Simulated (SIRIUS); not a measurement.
GaSe:

```xyz
8
Lattice="3.7420 0.0000 0.0000 -1.8710 3.2407 0.0000 0.0000 0.0000 15.9190" Properties=species:S:1:pos:R:3 pbc="T T T"
Se    1.8710    1.0802    6.3676
Se    0.0000    2.1604   14.3271
Se    1.8710    1.0802    1.5919
Se    0.0000    2.1604    9.5514
Ga    1.8710    1.0802   13.1013
Ga    0.0000    2.1604    5.1418
Ga    1.8710    1.0802   10.7772
Ga    0.0000    2.1604    2.8177
```

Base run:

| Quantity | Value |
| --- | --- |
| Program | SIRIUS 7.12.0 |
| Functional | PBE |
| Potentials or basis | all-electron FP-LAPW |
| Cutoff | 206 eV |
| Basis | apw+lo standard |
| k mesh | 8 × 8 × 2 |
| Occupations | fermi-dirac, width 0.05 eV |
| Spin | no spin polarisation |

Its results: band gap on the k mesh 1.22 eV, direct; largest force 1.231 eV/Å.

Q: The run is repeated on the same cell with these changes: functional from PBE to LDA. What comes out?

A: Band gap on the k mesh 0.98 eV, direct; largest force 1.226 eV/Å.

Caveats: forces of over 1 eV/Å show positions far from the minimum, so gaps and moduli don't describe the material at rest.

Wall-clock times with 8 atoms in the input: LDA band structure, 37 min; PBE band structure, 37 min. They ran on one thread of Arm Neoverse V2. Each time covers all that its run computed. The hosts were shared, so the times are rough.
